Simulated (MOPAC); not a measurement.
# PM7 on MoSe2: a test of settings

Aim: start from a run with usual settings and see what each changed setting does to the results.

Program: MOPAC 23.2.5. Level of theory: PM7, atoms fixed, no spin polarisation. These are calculated values, not measurements.

### 1 Starting point

It takes space group R3m (No. 160, trigonal). The conventional cell has a = 3.308 Å, b = 3.308 Å, c = 19.599 Å, α = 90.00°, β = 90.00°, γ = 120.00°. Mo (site symmetry 3m) is surrounded by 6 Se at 2.53 Å. Around Se (site symmetry 3m) lie 3 Mo at 2.53 Å.

As a file:

```cif
data_structure
_symmetry_space_group_name_H-M 'R3m:H'
_symmetry_Int_Tables_number 160
_cell_length_a 3.3083
_cell_length_b 3.3083
_cell_length_c 19.5995
_cell_angle_alpha 90.000
_cell_angle_beta 90.000
_cell_angle_gamma 120.000
_cell_volume 185.78
loop_
_atom_site_label
_atom_site_type_symbol
_atom_site_symmetry_multiplicity
_atom_site_Wyckoff_symbol
_atom_site_fract_x
_atom_site_fract_y
_atom_site_fract_z
_atom_site_occupancy
Mo1 Mo 3 a 0.00000 0.00000 0.33320 1
Se1 Se 3 a 0.33333 0.66667 0.24875 1
Se2 Se 3 a 0.66667 0.33333 0.08438 1
```

The structure type (database structure) is imposed and need not be the compound's stable one.

### 2 The reference run

The gap of PM6 and PM7 is a difference of Hartree-Fock-like orbital energies, with no screening; it often comes out too large, and it hangs on the parameters.

The input, run.mop:

```
PM7 1SCF GRADIENTS AUX(PRECISION=6) THREADS=1
crystal as a cluster of 3x3x1 conventional cells

Mo 1.654156 1 0.955027 1 -19.596858 1
Se 1.654156 1 0.955027 1 -4.875341 1
Se 1.654156 1 0.955027 1 -8.187037 1
Mo 0.000000 1 3.820109 1 -19.596858 1
Se 0.000000 1 3.820109 1 -4.875341 1
Se 0.000000 1 3.820109 1 -8.187037 1
Mo 0.000000 1 1.910055 1 -13.063703 1
Se 0.000000 1 1.910055 1 -17.941652 1
Se 0.000000 1 1.910055 1 -1.653882 1
Mo -4.962468 1 8.595246 1 -6.530548 1
Se -4.962468 1 8.595246 1 -11.408497 1
Se 0.000000 1 0.000000 1 -14.720192 1
Mo -1.654156 1 6.685191 1 -19.596858 1
Se -1.654156 1 6.685191 1 -4.875341 1
Se -1.654156 1 6.685191 1 -8.187037 1
Mo -1.654156 1 4.775137 1 -13.063703 1
Se -1.654156 1 4.775137 1 -17.941652 1
Se -1.654156 1 4.775137 1 -1.653882 1
Mo 8.270779 1 2.865082 1 -6.530548 1
Se 8.270779 1 2.865082 1 -11.408497 1
Se 8.270779 1 2.865082 1 -14.720192 1
Mo -3.308312 1 7.640219 1 -13.063703 1
Se -3.308312 1 7.640219 1 -17.941652 1
Se -3.308312 1 7.640219 1 -1.653882 1
Mo 6.616623 1 5.730164 1 -6.530548 1
Se 6.616623 1 5.730164 1 -11.408497 1
Se 6.616623 1 5.730164 1 -14.720192 1
Mo 4.962468 1 0.955027 1 -19.596858 1
Se 4.962468 1 0.955027 1 -4.875341 1
Se 4.962468 1 0.955027 1 -8.187037 1
Mo 3.308312 1 3.820109 1 -19.596858 1
Se 3.308312 1 3.820109 1 -4.875341 1
Se 3.308312 1 3.820109 1 -8.187037 1
Mo 3.308312 1 1.910055 1 -13.063703 1
Se 3.308312 1 1.910055 1 -17.941652 1
Se 3.308312 1 1.910055 1 -1.653882 1
Mo -1.654156 1 8.595246 1 -6.530548 1
Se -1.654156 1 8.595246 1 -11.408497 1
Se 3.308312 1 0.000000 1 -14.720192 1
Mo 1.654156 1 6.685191 1 -19.596858 1
Se 1.654156 1 6.685191 1 -4.875341 1
Se 1.654156 1 6.685191 1 -8.187037 1
Mo 1.654156 1 4.775137 1 -13.063703 1
Se 1.654156 1 4.775137 1 -17.941652 1
Se 1.654156 1 4.775137 1 -1.653882 1
Mo 1.654156 1 2.865082 1 -6.530548 1
Se 1.654156 1 2.865082 1 -11.408497 1
Se 1.654156 1 2.865082 1 -14.720192 1
Mo 0.000000 1 7.640219 1 -13.063703 1
Se 0.000000 1 7.640219 1 -17.941652 1
Se 0.000000 1 7.640219 1 -1.653882 1
Mo 0.000000 1 5.730164 1 -6.530548 1
Se 0.000000 1 5.730164 1 -11.408497 1
Se -0.000000 1 5.730164 1 -14.720192 1
Mo 8.270779 1 0.955027 1 -19.596858 1
Se 8.270779 1 0.955027 1 -4.875341 1
Se 8.270779 1 0.955027 1 -8.187037 1
Mo 6.616623 1 3.820109 1 -19.596858 1
Se 6.616623 1 3.820109 1 -4.875341 1
Se 6.616623 1 3.820109 1 -8.187037 1
Mo 6.616623 1 1.910055 1 -13.063703 1
Se 6.616623 1 1.910055 1 -17.941652 1
Se 6.616623 1 1.910055 1 -1.653882 1
Mo 1.654156 1 8.595246 1 -6.530548 1
Se 1.654156 1 8.595246 1 -11.408497 1
Se 6.616623 1 0.000000 1 -14.720192 1
Mo 4.962468 1 6.685191 1 -19.596858 1
Se 4.962468 1 6.685191 1 -4.875341 1
Se 4.962468 1 6.685191 1 -8.187037 1
Mo 4.962468 1 4.775137 1 -13.063703 1
Se 4.962468 1 4.775137 1 -17.941652 1
Se 4.962468 1 4.775137 1 -1.653882 1
Mo 4.962468 1 2.865082 1 -6.530548 1
Se 4.962468 1 2.865082 1 -11.408497 1
Se 4.962468 1 2.865082 1 -14.720192 1
Mo 3.308312 1 7.640219 1 -13.063703 1
Se 3.308312 1 7.640219 1 -17.941652 1
Se 3.308312 1 7.640219 1 -1.653882 1
Mo 3.308312 1 5.730164 1 -6.530548 1
Se 3.308312 1 5.730164 1 -11.408497 1
Se 3.308312 1 5.730164 1 -14.720192 1
Tv -4.962468 1 8.595246 1 0.000000 1
Tv 9.924935 1 0.000000 1 0.000000 1
Tv 0.000000 1 0.000000 1 -19.599466 1
```

Run with:

```sh
$ mopac run.mop
```

Output:

```text
be used
 *  1SCF       - DO 1 SCF AND THEN STOP
 *  THREADS=1  - MULTI-THREADING NOT USED
 *  T=         - A TIME OF 172800.0 SECONDS REQUESTED
 *  DUMP=N     - RESTART FILE WRITTEN EVERY 7200.0 SECONDS REQUESTED
 *  AUX        - OUTPUT AUXILIARY INFORMATION
 *  GRADIENTS  - ALL GRADIENTS TO BE PRINTED
 *******************************************************************************
PM7 1SCF GRADIENTS AUX(PRECISION=6) THREADS=1
 crystal as a cluster of 3x3x1 conventional cells

   ATOM   CHEMICAL          X               Y               Z
  NUMBER   SYMBOL      (ANGSTROMS)     (ANGSTROMS)     (ANGSTROMS)

     1      Mo          1.65415600  *   0.95502700  * -19.59685800  *
     2      Se          1.65415600  *   0.95502700  *  -4.87534100  *
     3      Se          1.65415600  *   0.95502700  *  -8.18703700  *
[... 80 lines of this table left out ...]
    84      Tv          0.00000000  *   0.00000000  * -19.59946600  *

                   THE SYSTEM IS A SOLID

                UNIT CELL TRANSLATION VECTORS

              X                Y              Z
    T1 =    -4.9624680      8.5952460      0.0000000
    T2 =     9.9249350      0.0000000      0.0000000
    T3 =     0.0000000      0.0000000    -19.5994660

          CARTESIAN COORDINATES

    NO.       ATOM           X           Y           Z

     1        Mo          1.6542      0.9550    -19.5969
     2        Se          1.6542      0.9550     -4.8753
     3        Se          1.6542      0.9550     -8.1870
[... 77 lines of this table left out ...]
    81        Se          3.3083      5.7302    -14.7202

 General Reference for PM7:
 "Optimization of Parameters for Semiempirical Methods VI: More Modifications to the
 NDDO Approximations and Re-optimization of Parameters", J. J. P. Stewart, J. Mol. Mod., 1:32, 19 (2013)

           Empirical Formula: Mo27 Se54  =    81 atoms

      RHF CALCULATION, NO. OF DOUBLY OCCUPIED LEVELS = 243

 ALL CONVERGERS ARE NOW FORCED ON
 SHIFT=10, PULAY ON, CAMP-KING ON
 AND ITERATION COUNTER RESET

                   THE SYSTEM IS A SOLID

                UNIT CELL TRANSLATION VECTORS

              X                Y              Z
    T1 =    -4.9624680      8.5952460      0.0000000
    T2 =     9.9249350      0.0000000      0.0000000
    T3 =     0.0000000      0.0000000    -19.5994660

 -------------------------------------------------------------------------------
 PM7 1SCF GRADIENTS AUX(PRECISION=6) THREADS=1
 crystal as a cluster of 3x3x1 conventional cells

     1SCF WAS SPECIFIED, SO BFGS WAS NOT USED
     SCF FIELD WAS ACHIEVED

                              PM7 CALCULATION
                                                       MOPAC v23.2.5 Linux

          FINAL HEAT OF FORMATION =       5779.51083 KCAL/MOL =   24181.47331 KJ/MOL
          H.o.F. per unit cell    =        214.05596 KCAL, for 27 unit cells, unit cell = Mo1 Se2

          GRADIENT NORM           =       1475.03946          =       163.89327 PER ATOM
          IONIZATION POTENTIAL    =          7.034102 EV
          HOMO LUMO ENERGIES (EV) =         -7.034 -4.028
          NO. OF FILLED LEVELS    =        243
          MOLECULAR WEIGHT        =       6854.2200         POINT GROUP:  C1

          VOLUME OF UNIT CELL     =       1671.977 CUBIC ANGSTROMS

          DENSITY                 =          6.807 GRAMS/CC
                              A   =          9.925 ANGSTROMS
                              B   =          9.925 ANGSTROMS
                              C   =         19.599 ANGSTROMS
                            ALPHA =         90.000 DEGREES
                            BETA  =         90.000 DEGREES
                            GAMMA =        120.000 DEGREES

           Pressure required to constrain translation vectors
           Tv(  82)  Pressure:  28.62 GPa
           Tv(  83)  Pressure:  31.20 GPa
           Tv(  84)  Pressure:  57.19 GPa

           Stress tensor in GPa using Voigt notation (xx, yy, zz, yz, xz, xy):
              -29.059   -28.115   -31.961    -0.018    -0.006    -0.248

          SCF CALCULATIONS        =          1

          WALL-CLOCK TIME         =          1 MINUTE AND 52.748 SECONDS
          COMPUTATION TIME        =          1 MINUTE AND 52.735 SECONDS

          LARGEST ATOMIC GRADIENTS

          Atom     Label                     Cartesian Gradients           Cartesian Coordinates       |Gradient|
                                           X          Y          Z        X          Y          Z

[... 6 lines left out ...]
       FINAL  POINT  AND  DERIVATIVES
[... 173 lines left out ...]
    227         76 Mo    CARTESIAN Y     7.640219     -8.281928  KCAL/ANGSTROM
    228         76 Mo    CARTESIAN Z   -13.063703     -0.825623  KCAL/ANGSTROM
    229         77 Se    CARTESIAN X     3.308312     -0.689962  KCAL/ANGSTROM
    230         77 Se    CARTESIAN Y     7.640219      0.743426  KCAL/ANGSTROM
    231         77 Se    CARTESIAN Z   -17.941652    -65.261714  KCAL/ANGSTROM
    232         78 Se    CARTESIAN X     3.308312     -0.783488  KCAL/ANGSTROM
    233         78 Se    CARTESIAN Y     7.640219      0.710549  KCAL/ANGSTROM
    234         78 Se    CARTESIAN Z    -1.653882     65.227662  KCAL/ANGSTROM
    235         79 Mo    CARTESIAN X     3.308312    -31.627517  KCAL/ANGSTROM
    236         79 Mo    CARTESIAN Y     5.730164    -23.131375  KCAL/ANGSTROM
    237         79 Mo    CARTESIAN Z    -6.530548     -1.190641  KCAL/ANGSTROM
    238         80 Se    CARTESIAN X     3.308312      6.864750  KCAL/ANGSTROM
    239         80 Se    CARTESIAN Y     5.730164     -0.296562  KCAL/ANGSTROM
    240         80 Se    CARTESIAN Z   -11.408497    -71.018998  KCAL/ANGSTROM
    241         81 Se    CARTESIAN X     3.308312      7.164383  KCAL/ANGSTROM
    242         81 Se    CARTESIAN Y     5.730164      0.043751  KCAL/ANGSTROM
    243         81 Se    CARTESIAN Z   -14.720192     71.652932  KCAL/ANGSTROM
    244         82 Tv    CARTESIAN X    -4.962468     44.185391  KCAL/ANGSTROM
    245         82 Tv    CARTESIAN Y     8.595246   -775.715240  KCAL/ANGSTROM
    246         82 Tv    CARTESIAN Z     0.000000    215.354423  KCAL/ANGSTROM
    247         83 Tv    CARTESIAN X     9.924935   -756.542547  KCAL/ANGSTROM
    248         83 Tv    CARTESIAN Y     0.000000   -411.995081  KCAL/ANGSTROM
    249         83 Tv    CARTESIAN Z     0.000000      0.008636  KCAL/ANGSTROM
    250         84 Tv    CARTESIAN X     0.000000    -64.571396  KCAL/ANGSTROM
    251         84 Tv    CARTESIAN Y     0.000000     38.104545  KCAL/ANGSTROM
    252         84 Tv    CARTESIAN Z   -19.599466    702.185310  KCAL/ANGSTROM

   ATOM   CHEMICAL          X               Y               Z
  NUMBER   SYMBOL      (ANGSTROMS)     (ANGSTROMS)     (ANGSTROMS)

     1      Mo          1.65415600  *   0.95502700  * -19.59685800  *
     2      Se          1.65415600  *   0.95502700  *  -4.87534100  *
     3      Se          1.65415600  *   0.95502700  *  -8.18703700  *
[... 80 lines of this table left out ...]
    84      Tv          0.00000000  *   0.00000000  * -19.59946600  *

                             CARTESIAN COORDINATES

   1   Mo        1.654156000     0.955027000   -19.596858000
   2   Se        1.654156000     0.955027000    -4.875341000
   3   Se        1.654156000     0.955027000    -8.187037000
[... 77 lines of this table left out ...]
  81   Se        3.308312000     5.730164000   -14.720192000

           Empirical Formula: Mo27 Se54  =    81 atoms

                  EIGENVALUES
 -26.19664 -26.19445 -26.19082 -26.18963 -26.18949 -26.18940 -25.96386 -25.95991
 -25.95284 -25.95140 -25.94985 -25.94881 -25.94582 -25.94394 -25.94184 -25.89525
 -25.89440 -25.89110 -25.88653 -25.88387 -25.88063 -25.87877 -25.87748 -25.87623
[... 54 lines of this table left out ...]
  87.16671  88.49856  88.50005

              NET ATOMIC CHARGES AND DIPOLE CONTRIBUTIONS

  ATOM NO.   TYPE          CHARGE      No. of ELECS.   s-Pop       p-Pop       d-Pop
    1         Mo           0.310686        5.6893     1.68164     0.00999     3.99768
    2         Se          -0.129637        6.1296     1.94136     4.18827
    3         Se          -0.138014        6.1380     1.94127     4.19674
[... 77 lines of this table left out ...]
   81         Se          -0.161835        6.1618     1.94068     4.22115

          ATOMIC ORBITAL ELECTRON POPULATIONS

     Atom    s        px        py        pz      x^2-y^2     xz        z^2       yz        xy
    1 Mo   1.68164   0.00459   0.00454   0.00087   0.75604   0.86045   0.72876   0.86322   0.78921
    2 Se   1.94136   1.50711   1.50332   1.17785
    3 Se   1.94127   1.50674   1.50292   1.18709
[... 77 lines of this table left out ...]
   81 Se   1.94068   1.50252   1.49849   1.22014

 **********************
 *                    *
 * JOB ENDED NORMALLY *
 *                    *
 **********************

 TOTAL JOB TIME:           112.81 SECONDS

 == MOPAC DONE ==
```

It took 1.9 min on 1 thread of Arm Neoverse V2, shared host; peak memory 0.076 GiB.

Gap 3.01 eV. The 81 atoms of the cluster fold only a few k-points onto the zone centre, so gap and energy may not be converged in the cluster's size. The state is unphysical (a heat of formation of +71 kcal/mol an atom), so these numbers say nothing of the crystal.

### 3 Change: method = RM1

run.mop: that of step 2 with these lines changed.

```diff
@@ -1,2 +1,2 @@
-PM7 1SCF GRADIENTS AUX(PRECISION=6) THREADS=1
+RM1 1SCF GRADIENTS AUX(PRECISION=6) THREADS=1
 crystal as a cluster of 3x3x1 conventional cells
```

Run with:

```sh
$ mopac run.mop
```

Output:

```text
[... start of the log left out ...]
    73        Mo          4.9625      2.8651     -6.5305
    74        Se          4.9625      2.8651    -11.4085
    75        Se          4.9625      2.8651    -14.7202
    76        Mo          3.3083      7.6402    -13.0637
    77        Se          3.3083      7.6402    -17.9417
    78        Se          3.3083      7.6402     -1.6539
    79        Mo          3.3083      5.7302     -6.5305
    80        Se          3.3083      5.7302    -11.4085
    81        Se          3.3083      5.7302    -14.7202

 DATA ARE NOT AVAILABLE FOR ELEMENT NO. 34
 DATA ARE NOT AVAILABLE FOR ELEMENT NO. 42

          SOME ELEMENTS HAVE BEEN SPECIFIED FOR WHICH
          NO PARAMETERS ARE AVAILABLE.  CALCULATION STOPPED.

          Parameters for some elements are missing

           Empirical Formula: Mo27 Se54  =    81 atoms

 ******************************************************************************
 *                                                                            *
 *     Error and normal termination messages reported in this calculation     *
 *                                                                            *
 * Parameters for some elements are missing                                   *
 * JOB ENDED NORMALLY                                                         *
 *                                                                            *
 ******************************************************************************

 TOTAL JOB TIME:             0.00 SECONDS

 == MOPAC DONE ==
```

Wall time 0.04 s (1 thread of Arm Neoverse V2, shared host); peak memory 0.014 GiB.

The program refused the job: «Parameters for some elements are missing».

### 4 Change: CUTOFP = 10

run.mop: that of step 3 with these lines changed.

```diff
@@ -1,2 +1,2 @@
-RM1 1SCF GRADIENTS AUX(PRECISION=6) THREADS=1
+PM7 1SCF CUTOFP=10 GRADIENTS AUX(PRECISION=6) THREADS=1
 crystal as a cluster of 3x3x1 conventional cells
```

Run with:

```sh
$ mopac run.mop
```

Output:

```text
be used
 *  1SCF       - DO 1 SCF AND THEN STOP
 *  THREADS=1  - MULTI-THREADING NOT USED
 *  T=         - A TIME OF 172800.0 SECONDS REQUESTED
 *  DUMP=N     - RESTART FILE WRITTEN EVERY 7200.0 SECONDS REQUESTED
 *  CUTOFP=    - CUTOFF FOR POLYMER ELECTROSTATICS = 10.00A
 *  AUX        - OUTPUT AUXILIARY INFORMATION
 *  GRADIENTS  - ALL GRADIENTS TO BE PRINTED
 *******************************************************************************
PM7 1SCF CUTOFP=10 GRADIENTS AUX(PRECISION=6) THREADS=1
 crystal as a cluster of 3x3x1 conventional cells

   ATOM   CHEMICAL          X               Y               Z
  NUMBER   SYMBOL      (ANGSTROMS)     (ANGSTROMS)     (ANGSTROMS)

     1      Mo          1.65415600  *   0.95502700  * -19.59685800  *
     2      Se          1.65415600  *   0.95502700  *  -4.87534100  *
     3      Se          1.65415600  *   0.95502700  *  -8.18703700  *
[... 80 lines of this table left out ...]
    84      Tv          0.00000000  *   0.00000000  * -19.59946600  *

                   THE SYSTEM IS A SOLID

                UNIT CELL TRANSLATION VECTORS

              X                Y              Z
    T1 =    -4.9624680      8.5952460      0.0000000
    T2 =     9.9249350      0.0000000      0.0000000
    T3 =     0.0000000      0.0000000    -19.5994660

          CARTESIAN COORDINATES

    NO.       ATOM           X           Y           Z

     1        Mo          1.6542      0.9550    -19.5969
     2        Se          1.6542      0.9550     -4.8753
     3        Se          1.6542      0.9550     -8.1870
[... 77 lines of this table left out ...]
    81        Se          3.3083      5.7302    -14.7202

 General Reference for PM7:
 "Optimization of Parameters for Semiempirical Methods VI: More Modifications to the
 NDDO Approximations and Re-optimization of Parameters", J. J. P. Stewart, J. Mol. Mod., 1:32, 19 (2013)

           Empirical Formula: Mo27 Se54  =    81 atoms

      RHF CALCULATION, NO. OF DOUBLY OCCUPIED LEVELS = 243

 ALL CONVERGERS ARE NOW FORCED ON
 SHIFT=10, PULAY ON, CAMP-KING ON
 AND ITERATION COUNTER RESET

                   THE SYSTEM IS A SOLID

                UNIT CELL TRANSLATION VECTORS

              X                Y              Z
    T1 =    -4.9624680      8.5952460      0.0000000
    T2 =     9.9249350      0.0000000      0.0000000
    T3 =     0.0000000      0.0000000    -19.5994660

 -------------------------------------------------------------------------------
 PM7 1SCF CUTOFP=10 GRADIENTS AUX(PRECISION=6) THREADS=1
 crystal as a cluster of 3x3x1 conventional cells

     1SCF WAS SPECIFIED, SO BFGS WAS NOT USED
     SCF FIELD WAS ACHIEVED

                              PM7 CALCULATION
                                                       MOPAC v23.2.5 Linux

          FINAL HEAT OF FORMATION =       5760.74722 KCAL/MOL =   24102.96639 KJ/MOL
          H.o.F. per unit cell    =        213.36101 KCAL, for 27 unit cells, unit cell = Mo1 Se2

[... 4 lines left out ...]
          MOLECULAR WEIGHT        =       6854.2200         POINT GROUP:  C1
[... 35 lines left out ...]
       FINAL  POINT  AND  DERIVATIVES
[... 199 lines left out ...]
   ATOM   CHEMICAL          X               Y               Z
  NUMBER   SYMBOL      (ANGSTROMS)     (ANGSTROMS)     (ANGSTROMS)

     1      Mo          1.65415600  *   0.95502700  * -19.59685800  *
     2      Se          1.65415600  *   0.95502700  *  -4.87534100  *
     3      Se          1.65415600  *   0.95502700  *  -8.18703700  *
[... 80 lines of this table left out ...]
    84      Tv          0.00000000  *   0.00000000  * -19.59946600  *

                             CARTESIAN COORDINATES

   1   Mo        1.654156000     0.955027000   -19.596858000
   2   Se        1.654156000     0.955027000    -4.875341000
   3   Se        1.654156000     0.955027000    -8.187037000
[... 77 lines of this table left out ...]
  81   Se        3.308312000     5.730164000   -14.720192000

           Empirical Formula: Mo27 Se54  =    81 atoms

                  EIGENVALUES
 -26.28330 -26.28083 -26.27868 -26.27651 -26.27616 -26.27558 -26.04848 -26.04441
 -26.03954 -26.03659 -26.03464 -26.03375 -26.03070 -26.03050 -26.02696 -25.98361
 -25.98209 -25.97901 -25.97484 -25.97255 -25.96979 -25.96812 -25.96736 -25.96547
[... 54 lines of this table left out ...]
  87.15199  88.53659  88.53785

              NET ATOMIC CHARGES AND DIPOLE CONTRIBUTIONS

  ATOM NO.   TYPE          CHARGE      No. of ELECS.   s-Pop       p-Pop       d-Pop
    1         Mo           0.344153        5.6558     1.67428     0.00988     3.97168
    2         Se          -0.145197        6.1452     1.94164     4.20356
    3         Se          -0.150796        6.1508     1.94156     4.20923
[... 77 lines of this table left out ...]
   81         Se          -0.171490        6.1715     1.94119     4.23030

          ATOMIC ORBITAL ELECTRON POPULATIONS

     Atom    s        px        py        pz      x^2-y^2     xz        z^2       yz        xy
    1 Mo   1.67428   0.00454   0.00448   0.00087   0.75041   0.85319   0.72432   0.85601   0.78775
    2 Se   1.94164   1.50945   1.50584   1.18827
    3 Se   1.94156   1.50876   1.50512   1.19535
[... 77 lines of this table left out ...]
   81 Se   1.94119   1.50587   1.50219   1.22225

 **********************
 *                    *
 * JOB ENDED NORMALLY *
 *                    *
 **********************

 TOTAL JOB TIME:           109.78 SECONDS

 == MOPAC DONE ==
```

Run time: 1.8 min. Hardware: 1 thread of Arm Neoverse V2, shared host; peak memory 0.072 GiB.

Against the reference run the gap moves by +0.07 eV and the energy by -10.0 meV/atom. The state is unphysical (a heat of formation of +71 kcal/mol an atom), so these numbers say nothing of the crystal.

(Part 1 of 2 ends here.)
